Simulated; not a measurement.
# LuH2 (Fm-3m): a series of runs

Runs on LuH2. Level: HSE06 form with a typed share of exact exchange. Tasks: single point.

Everything below comes from runs of the program. Logs are shortened: lines on timing, memory, paths and dates and some standing lists are left out, and cuts for length are marked.

## (1) The crystal as given

It takes space group Fm-3m (No. 225, cubic). The conventional cell has a = 5.033 Å, b = 5.033 Å, c = 5.033 Å, α = 90.00°, β = 90.00°, γ = 90.00°. Around Lu (site symmetry m-3m) lie 8 H at 2.18 Å. H (site symmetry -43m) is surrounded by 4 Lu at 2.18 Å.

## (2) Single point, HSE06 form with a typed share of exact exchange

The input, input.yaml:

```yaml
crystal:
  lattice:
    - [0.0, 2.5165, 2.5165]
    - [2.5165, 0.0, 2.5165]
    - [2.5165, 2.5165, 0.0]
  atoms:
    - { symbol: Lu, position: [0.0, 0.0, 0.0] }
    - { symbol: H, position: [0.75, 0.75, 0.75] }
    - { symbol: H, position: [0.25, 0.25, 0.25] }
hamiltonian:
  xc: { exchange: pbe, correlation: pbe, exx: { coeff: 0.25, omega: 0.2 } }
  pseudopotentials: { kind: paw }
kpoints:
  mp_grid: { grid: [5, 5, 5] }
scf:
  occupations: { method: fermi_dirac, width: 0.05 }
output:
  forces: true
  stress: true
  eigenvalues: true
  write_density: true
  write_potential: true
  elf: true
  volumetric_format: npy
```

Potentials or basis: built-in PAW.

Run with:

```sh
$ dft run input.yaml --threads 2 --pin off --max-ram 5632MiB --backend cpu --events-out ev --progress --plain --runs-dir out
```

Standard output:

```text
Warning: output.stress: scf.convergence.dr2_threshold = 1e-7 eV (the SCF's general default) is looser than the 3e-10 eV advised for a printed stress (1e-10 eV for each atom of the cell: 3). What an SCF threshold leaves in a stress goes as its square root, and in the free energy as the threshold itself, and one threshold admits the most on a small cell: of the crystals measured, under no hybrid functional and no lock of the moments, on runs that ended without the residual-converged pass, on stresses that held no estimate of that error, the worst erred by over 100 MPa in a component at 1e-7 eV an atom and by under 5 at 1e-10. Set scf.convergence.dr2_threshold to 3e-10 eV or tighter. The threshold is an SCF's pass mark: one that does not reach it within its budget of iterations ends unconverged, or closes short of it on a stop that the run arms, and scf.convergence.dr2_threshold's page says what that costs each kind of run
Warning: output.stress: scf.exx.energy_threshold = 1e-6 eV is looser than the 3e-8 eV advised for a stress under a hybrid functional (1e-8 eV for each atom of the cell: 3). Every SCF of the exchange loop can meet its threshold on dr2 while the loop round them stops early: no threshold on dr2 bounds what that leaves in the stress. Set scf.exx.energy_threshold to 3e-8 eV or tighter. The threshold is the loop's pass mark: a loop that does not reach it within its budget of cycles ends unconverged, and scf.exx.energy_threshold's page has the law
Warning: RAYON_NUM_THREADS=2 ignored (pool sized by the plan → 2); use --threads N
Engine: dft, aarch64-unknown-linux-gnu
Pseudopotentials: kind: paw
Pseudopotential: Lu, paw, valence charge 25, recommended cutoff 420 eV (normal), Lu.paw
Pseudopotential: H, paw, valence charge 1, recommended cutoff 420 eV (normal), H.paw
Functional definition: unnamed
  parameter a_1 = 0.25
  parameter omega_1 = 0.2/angstrom
  exchange = pbe_x + (-a_1)*pbe_x_sr(omega_1) + a_1*exact_x_sr(omega_1)
  correlation = pbe_c
Crystal: 3 atoms, lattice volume = 31.873 Å³
Basis set: ecut = 420 eV, 609 PW (Γ), exchange–correlation on 48×48×48 points (8 copies of the dense FFT grid, shifted against one another)
Bands: 18, of which v1, the nominal top of the filled ones, is band 14 counted from 1 (13 counted from 0)
Symmetry: 48 space group operations
Space group: Fm-3m (ITA 225), of the structure as read, at distance tolerance 3.2e-5 Å
k-points: 10 of 125
Non-local potential: Lu, projectors of the file, l = 0: 3, l = 1: 2, l = 2: 2, l = 3: 3
Non-local potential: H, projectors of the file, l = 0: 2, l = 1: 1
PAW form: soft (Blöchl's): semilocal exchange-correlation on the pseudo side does not see the compensation charge
PAW frozen core: Lu, regenerated for the run's functional, and the local potential with it (the file was generated under x = pbe(κ = 0.804, μ = 0.2195149727645171), c = pbe(β = 0.06672455060314922))
PAW one-centre angular grid: Lu, 590 points (default); XC on 96 Gauss nodes
PAW one-centre angular grid: H, 110 points (default); XC on 64 Gauss nodes
Initial density: superposition of atomic densities (neutral atoms: chi_scale 0, normalization atom), corrected by the library's trained network
Initial wavefunctions: pseudopotential atomic-orbital guess
Functional: x = pbe(κ = 0.804, μ = 0.2195149727645171), c = pbe(β = 0.06672455060314922), warm-up for x = pbe(κ = 0.804, μ = 0.2195149727645171) + 0.25 (exact − pbe) at short range (hse, ω = 0.2 Å⁻¹), c = pbe(β = 0.06672455060314922)
SCF iter   1: F=—  HF=-14766.102296 eV  |F-HF|=—  |Δ(HF+E_count)|=         —  Δρ=2.16e-3  dr2=9.32e-4  ethr=1.77e-3  ⟨swp⟩=5.6  Hψ=738  notcnv=0
preconditioner: auto → none  [insulator: Δε(μ)=0.338 eV  Ē_g=14.433 eV  σ=0.050 eV  W_gap=0.84  n_scr=14 (ndim 8)  ℏωp=32.9 eV  f_vac=0.000  D(μ)=1.04/eV (n_scr^D=8)]
SCF iter   2: F=—  HF=-14766.102483 eV  |F-HF|=—  |Δ(HF+E_count)|=   1.86e-4  Δρ=1.51e-3  dr2=5.72e-4  ethr=3.45e-6  ⟨swp⟩=4.1  Hψ=593  notcnv=0
iter 3 solved again at ethr=9.11e-8 eV; its pass at ethr=2.12e-6 eV (dr2=2.46e-5 eV) is discarded
SCF iter   3: F=—  HF=-14766.101858 eV  |F-HF|=—  |Δ(HF+E_count)|=   6.24e-4  Δρ=4.46e-4  dr2=2.47e-5  ethr=9.11e-8  ⟨swp⟩=2.0  Hψ=835  notcnv=0
SCF iter   4: F=—  HF=-14766.101924 eV  |F-HF|=—  |Δ(HF+E_count)|=   6.62e-5  Δρ=2.84e-5  dr2=1.72e-7  ethr=9.11e-8  ⟨swp⟩=3.0  Hψ=342  notcnv=0
[... 34 lines left out ...]
SCF iter   2: F=-14766.103305 eV  HF=-14766.103305 eV  |F-HF|=1.67e-10  |Δ(HF+E_count)|=   4.13e-9  Δρ=1.25e-6  dr2=2.54e-10  ethr=2.95e-11  ⟨swp⟩=4.0  Hψ=447  notcnv=0
SCF 4 converged in 2 iterations: F = -14766.103305 eV  dr2 = 2.54e-10
  Residual-converged pass: ⟨swp⟩=3.5  Hψ=442  notcnv=0  max |occ|·‖R‖ = 2.3e-6 eV (tolerance 2.4e-6 eV)  dr2=2.50e-10  dr2_onsite=5.06e-11  max |Δocc| = 1.8e-14
hybrid outer 3: dexx = +4.801e-10 eV, tail = 6.31e-10 eV, Δε = 1.12e-4 eV (about 2.42e-5 eV left of the loop's levels), ΔF = 7.23e-20 eV/Å (tail 1.30e-4)
hybrid SCF converged: 3 outer / 13 inner (+6 warm-up), last move |dexx| = 4.80e-10 eV, tail = 6.31e-10 eV
Stability not checked: this state was not tested for a lower state beside it, because the functional holds exact exchange (a hybrid, or Hartree-Fock), whose exchange loop this test does not read (fock_operator; see scf.lower_state_search)
Free energy (F): -14766.103305 eV
Frozen-core exchange: fock
Harris-Foulkes:  -14766.103305 eV  (|F-HF|=1.67e-10)
Internal energy: -14766.095144 eV  (E = F + TS)
E sigma→0 (E₀):  -14766.099224 eV
Entropy (-TS):   -0.008161 eV (-2.720 meV/atom)
Fermi energy:    13.433027 eV
--- Per-component energies (eV) ---
  E_band       = -68.240476
  E_kinetic    = 444.704546
  E_local      = -6799.816237  (includes V_loc(G=0)·N_el)
  E_nonlocal   = 566.503208
  E_hartree    = 2852.672399
  E_xc         = -188.868753
  E_vxc        = -223.717812  (∫ρ·V_xc dr)
  E_exx        = -110.503695  (= α·E_x^exact, valence–valence)
  E_paw        = -7302.293310  (= ΣΔE_a)
  E_vpaw       = 459.751400  (= ΣTr[D̂ρ^β])
  E_aug_tail   = -0.002333  (compensation charges beyond the density's cutoff)
  E_ewald      = -4230.173500
  E_core_change = 1.682532  (= ΣΔE_core)
  E_smearing   = -0.008161  (= −TS)
  E_closure    = -0.000001  (closes the sum)
  Σ components = -14766.103305   (vs F -14766.103305, Δ=-1.82e-12)
--- Forces (eV/Å), atoms counted from 1 ---
  atom   1  Lu     0.00000000     0.00000000     0.00000000
  atom   2  H     -0.00000000     0.00000000     0.00000000
  atom   3  H     -0.00000000     0.00000000    -0.00000000
  max |Σ_I F_I| component: 1.99e-19 eV/Å
--- Stress (GPa, compression-positive) ---
       -0.270552       0.000000       0.000000
       -0.000000      -0.270552       0.000000
       -0.000000      -0.000000      -0.270552
  P = ⅓ Tr σ = -0.2706 GPa (-2.706 kbar)
--- Band table (eV; the first three rows and the last of 10) ---
  k-point 0: bands = ["-46.0519", "-15.2491", "-15.2491", "-15.2491", "2.6028", "5.1930", "5.4085", "5.4085", "5.4085", "5.4787", "5.4787", "5.4787", "12.0643", "15.2664", "15.2664", "15.2664", "18.3671", "18.3671"]
  k-point 1: bands = ["-46.0426", "-15.4346", "-15.2693", "-15.2693", "3.5558", "5.2238", "5.4118", "5.4209", "5.4209", "5.4565", "5.4565", "5.4796", "9.8920", "15.6432", "15.6432", "18.0000", "18.0000", "18.1909"]
  k-point 2: bands = ["-46.0274", "-15.7213", "-15.3021", "-15.3021", "5.2133", "5.2952", "5.4141", "5.4141", "5.4522", "5.4522", "5.4810", "5.4980", "8.3720", "15.3927", "15.3927", "18.5890", "19.3826", "19.3826"]
  k-point 9: bands = ["-46.0182", "-15.6414", "-15.5084", "-15.3838", "5.3577", "5.3685", "5.4094", "5.4250", "5.4329", "5.4415", "5.4461", "7.1923", "7.5736", "12.3829", "16.1857", "18.8296", "19.7423", "21.3807"]
```

Run time: 11 s. Hardware: 2 threads of Arm Neoverse V2, shared host; peak memory 0.68 GiB.

Results:

* Free energy: -14766.1033 eV
* Pressure: -0.3 GPa
* Band gap on the k mesh: none (metal or under the smearing width)

Caveat: the k mesh is coarse (spacing up to 0.43 Å⁻¹), so the values aren't converged, least of all with exact exchange; the PAW data sets come from PBE, with cores solved anew for the run's functional, which leaves a small shift of forces and pressure; the thresholds are loose for stress.

## (3) Single point, HSE06 form with a typed share of exact exchange

Changes to input.yaml since step 2:

```diff
@@ -10,3 +10,3 @@
 hamiltonian:
-  xc: { exchange: pbe, correlation: pbe, exx: { coeff: 0.25, omega: 0.2 } }
+  xc: { exchange: pbe, correlation: pbe, exx: { coeff: 0.3, omega: 0.2 } }
   pseudopotentials: { kind: paw }
@@ -20,5 +20 @@
   eigenvalues: true
-  write_density: true
-  write_potential: true
-  elf: true
-  volumetric_format: npy
```

Potentials or basis: built-in PAW.

Run with:

```sh
$ dft run input.yaml --threads 2 --pin off --max-ram 5632MiB --backend cpu --events-out ev --progress --plain --runs-dir out
```

Standard output:

```text
Warning: output.stress: scf.convergence.dr2_threshold = 1e-7 eV (the SCF's general default) is looser than the 3e-10 eV advised for a printed stress (1e-10 eV for each atom of the cell: 3). What an SCF threshold leaves in a stress goes as its square root, and in the free energy as the threshold itself, and one threshold admits the most on a small cell: of the crystals measured, under no hybrid functional and no lock of the moments, on runs that ended without the residual-converged pass, on stresses that held no estimate of that error, the worst erred by over 100 MPa in a component at 1e-7 eV an atom and by under 5 at 1e-10. Set scf.convergence.dr2_threshold to 3e-10 eV or tighter. The threshold is an SCF's pass mark: one that does not reach it within its budget of iterations ends unconverged, or closes short of it on a stop that the run arms, and scf.convergence.dr2_threshold's page says what that costs each kind of run
Warning: output.stress: scf.exx.energy_threshold = 1e-6 eV is looser than the 3e-8 eV advised for a stress under a hybrid functional (1e-8 eV for each atom of the cell: 3). Every SCF of the exchange loop can meet its threshold on dr2 while the loop round them stops early: no threshold on dr2 bounds what that leaves in the stress. Set scf.exx.energy_threshold to 3e-8 eV or tighter. The threshold is the loop's pass mark: a loop that does not reach it within its budget of cycles ends unconverged, and scf.exx.energy_threshold's page has the law
Warning: RAYON_NUM_THREADS=2 ignored (pool sized by the plan → 2); use --threads N
Engine: dft, aarch64-unknown-linux-gnu
Pseudopotentials: kind: paw
Pseudopotential: Lu, paw, valence charge 25, recommended cutoff 420 eV (normal), Lu.paw
Pseudopotential: H, paw, valence charge 1, recommended cutoff 420 eV (normal), H.paw
Functional definition: unnamed
  parameter a_1 = 0.3
  parameter omega_1 = 0.2/angstrom
  exchange = pbe_x + (-a_1)*pbe_x_sr(omega_1) + a_1*exact_x_sr(omega_1)
  correlation = pbe_c
Crystal: 3 atoms, lattice volume = 31.873 Å³
Basis set: ecut = 420 eV, 609 PW (Γ), exchange–correlation on 48×48×48 points (8 copies of the dense FFT grid, shifted against one another)
Bands: 18, of which v1, the nominal top of the filled ones, is band 14 counted from 1 (13 counted from 0)
Symmetry: 48 space group operations
Space group: Fm-3m (ITA 225), of the structure as read, at distance tolerance 3.2e-5 Å
k-points: 10 of 125
Non-local potential: Lu, projectors of the file, l = 0: 3, l = 1: 2, l = 2: 2, l = 3: 3
Non-local potential: H, projectors of the file, l = 0: 2, l = 1: 1
PAW form: soft (Blöchl's): semilocal exchange-correlation on the pseudo side does not see the compensation charge
PAW frozen core: Lu, regenerated for the run's functional, and the local potential with it (the file was generated under x = pbe(κ = 0.804, μ = 0.2195149727645171), c = pbe(β = 0.06672455060314922))
PAW one-centre angular grid: Lu, 590 points (default); XC on 96 Gauss nodes
PAW one-centre angular grid: H, 110 points (default); XC on 64 Gauss nodes
Initial density: superposition of atomic densities (neutral atoms: chi_scale 0, normalization atom), corrected by the library's trained network
Initial wavefunctions: pseudopotential atomic-orbital guess
Functional: x = pbe(κ = 0.804, μ = 0.2195149727645171), c = pbe(β = 0.06672455060314922), warm-up for x = pbe(κ = 0.804, μ = 0.2195149727645171) + 0.3 (exact − pbe) at short range (hse, ω = 0.2 Å⁻¹), c = pbe(β = 0.06672455060314922)
[... 44 lines left out ...]
hybrid outer 3: dexx = +1.240e-9 eV, tail = 9.08e-10 eV, Δε = 1.71e-4 eV (about 2.90e-5 eV left of the loop's levels), ΔF = 2.17e-19 eV/Å (tail 1.85e-19)
hybrid SCF converged: 3 outer / 14 inner (+6 warm-up), last move |dexx| = 1.24e-9 eV, tail = 9.08e-10 eV
Stability not checked: this state was not tested for a lower state beside it, because the functional holds exact exchange (a hybrid, or Hartree-Fock), whose exchange loop this test does not read (fock_operator; see scf.lower_state_search)
Free energy (F): -14766.131876 eV
Frozen-core exchange: fock
Harris-Foulkes:  -14766.131876 eV  (|F-HF|=6.55e-11)
Internal energy: -14766.123769 eV  (E = F + TS)
E sigma→0 (E₀):  -14766.127823 eV
Entropy (-TS):   -0.008107 eV (-2.702 meV/atom)
Fermi energy:    13.445165 eV
--- Per-component energies (eV) ---
  E_band       = -81.083843
  E_kinetic    = 443.960164
  E_local      = -6799.675870  (includes V_loc(G=0)·N_el)
  E_nonlocal   = 564.184918
  E_hartree    = 2853.063102
  E_xc         = -179.098067
  E_vxc        = -211.729249  (∫ρ·V_xc dr)
  E_exx        = -132.701513  (= α·E_x^exact, valence–valence)
  E_paw        = -7287.686207  (= ΣΔE_a)
  E_vpaw       = 481.455654  (= ΣTr[D̂ρ^β])
  E_aug_tail   = -0.002330  (compensation charges beyond the density's cutoff)
  E_ewald      = -4230.173500
  E_core_change = 2.005533  (= ΣΔE_core)
  E_smearing   = -0.008107  (= −TS)
  E_closure    = -0.000000  (closes the sum)
  Σ components = -14766.131876   (vs F -14766.131876, Δ=0.00e0)
--- Forces (eV/Å), atoms counted from 1 ---
  atom   1  Lu     0.00000000    -0.00000000    -0.00000000
  atom   2  H      0.00000000     0.00000000     0.00000000
  atom   3  H      0.00000000    -0.00000000     0.00000000
  max |Σ_I F_I| component: 1.45e-19 eV/Å
--- Stress (GPa, compression-positive) ---
       -0.242019      -0.000000      -0.000000
       -0.000000      -0.242019       0.000000
        0.000000      -0.000000      -0.242019
  P = ⅓ Tr σ = -0.2420 GPa (-2.420 kbar)
--- Band table (eV; the first three rows and the last of 10) ---
  k-point 0: bands = ["-46.6939", "-15.6239", "-15.6239", "-15.6239", "2.3261", "4.5982", "4.8015", "4.8015", "4.8015", "4.8714", "4.8714", "4.8714", "11.9385", "15.3762", "15.3762", "15.3762", "18.5324", "18.5324"]
  k-point 1: bands = ["-46.6842", "-15.8152", "-15.6443", "-15.6443", "3.2959", "4.6302", "4.8074", "4.8137", "4.8137", "4.8497", "4.8497", "4.8722", "9.7509", "15.7563", "15.7563", "18.1510", "18.1510", "18.3019"]
  k-point 2: bands = ["-46.6683", "-16.1108", "-15.6774", "-15.6774", "4.6727", "4.7702", "4.8080", "4.8080", "4.8443", "4.8443", "4.8737", "5.1437", "8.1830", "15.4954", "15.4954", "18.6505", "19.5516", "19.5516"]
  k-point 9: bands = ["-46.6588", "-16.0275", "-15.8895", "-15.7610", "4.7636", "4.7697", "4.8039", "4.8188", "4.8266", "4.8331", "4.8386", "6.9850", "7.3828", "12.3603", "16.2806", "18.9803", "19.9044", "21.5687"]
```

It took 11 s on 2 threads of Arm Neoverse V2, shared host; peak memory 0.68 GiB.

Results:

```yaml
Free_energy: -14766.1319 eV
Pressure: -0.2 GPa
Band_gap_on_the_k_mesh: none (metal or under the smearing width)
```

Caveat: the k mesh is coarse (spacing up to 0.43 Å⁻¹), so the values aren't converged, least of all with exact exchange; the PAW data sets come from PBE, with cores solved anew for the run's functional, which leaves a small shift of forces and pressure; the thresholds are loose for stress.

## (4) Single point, HSE06 form with a typed share of exact exchange

Changes to input.yaml since step 3:

```diff
@@ -10,3 +10,3 @@
 hamiltonian:
-  xc: { exchange: pbe, correlation: pbe, exx: { coeff: 0.3, omega: 0.2 } }
+  xc: { exchange: pbe, correlation: pbe, exx: { coeff: 0.4, omega: 0.2 } }
   pseudopotentials: { kind: paw }
```

Run with:

```sh
$ dft run input.yaml --threads 2 --pin off --max-ram 5632MiB --backend cpu --events-out ev --progress --plain --runs-dir out
```

It took 11 s on 2 threads of Arm Neoverse V2, shared host; peak memory 0.68 GiB.

The run converged. Its results:

| Item | Value |
| --- | --- |
| Free energy | -14766.2151 eV |
| Pressure | -0.2 GPa |
| Band gap on the k mesh | none (metal or under the smearing width) |

Levels at points of the mesh, in eV from the Fermi level:
| k point | band 10 | band 11 | band 12 | band 13 | band 14 | band 15 | band 16 | band 17 |
| --- | --- | --- | --- | --- | --- | --- | --- | --- |
| (0.00, 0.00, 0.00) | -9.83 | -9.83 | -9.83 | -1.79 | 2.13 | 2.13 | 2.13 | 5.39 |

Caveat: the k mesh is coarse (spacing up to 0.43 Å⁻¹), so the values aren't converged, least of all with exact exchange; the PAW data sets come from PBE, with cores solved anew for the run's functional, which leaves a small shift of forces and pressure; the thresholds are loose for stress. The run has no spin-orbit coupling, so splittings on Lu are missing.

## (5) Single point, HSE06 form with a typed share of exact exchange

Changes to input.yaml since step 4:

```diff
@@ -10,3 +10,3 @@
 hamiltonian:
-  xc: { exchange: pbe, correlation: pbe, exx: { coeff: 0.4, omega: 0.2 } }
+  xc: { exchange: pbe, correlation: pbe, exx: { coeff: 0.5, omega: 0.2 } }
   pseudopotentials: { kind: paw }
```

Run with:

```sh
$ dft run input.yaml --threads 2 --pin off --max-ram 5632MiB --backend cpu --events-out ev --progress --plain --runs-dir out
```

It took 12 s on 2 threads of Arm Neoverse V2, shared host; peak memory 0.68 GiB.

The run converged. Its results:

```
Free energy            : -14766.3318 eV
Pressure               : -0.2 GPa
Band gap on the k mesh : none (metal or under the smearing width)
```

Levels at points of the mesh, in eV from the Fermi level:
```tsv
k point	band 9	band 10	band 11	band 12	band 13	band 14	band 15	band 16	band 17	band 18
(0.00, 0.00, 0.00)	-11.16	-11.09	-11.09	-11.09	-2.07	2.33	2.33	2.33	5.70	5.70
```

Caveat: the k mesh is coarse (spacing up to 0.43 Å⁻¹), so the values aren't converged, least of all with exact exchange; the PAW data sets come from PBE, with cores solved anew for the run's functional, which leaves a small shift of forces and pressure; the thresholds are loose for stress. The run has no spin-orbit coupling, so splittings on Lu are missing.

## (6) The runs side by side

```csv
share of exact exchange,gap on the mesh (eV),pressure (GPa)
0.25,none,-0.3
0.3,none,-0.2
0.4,none,-0.2
0.5,none,-0.2
```

Alike in all rows: task single point; level HSE06 form with a typed share of exact exchange; potentials or basis built-in PAW; no spin polarisation; cell as given; k mesh 5 × 5 × 5; cutoff (eV) 420; smearing fermi-dirac 0.05 eV; the mesh is coarse, so values aren't converged.

Caveats: all runs use coarse meshes; the PAW data sets come from PBE, with cores solved anew for the run's functional, which leaves a small shift of forces and pressure; the thresholds are loose for stress.

Absolute energies hang on the potentials; compare differences alone.
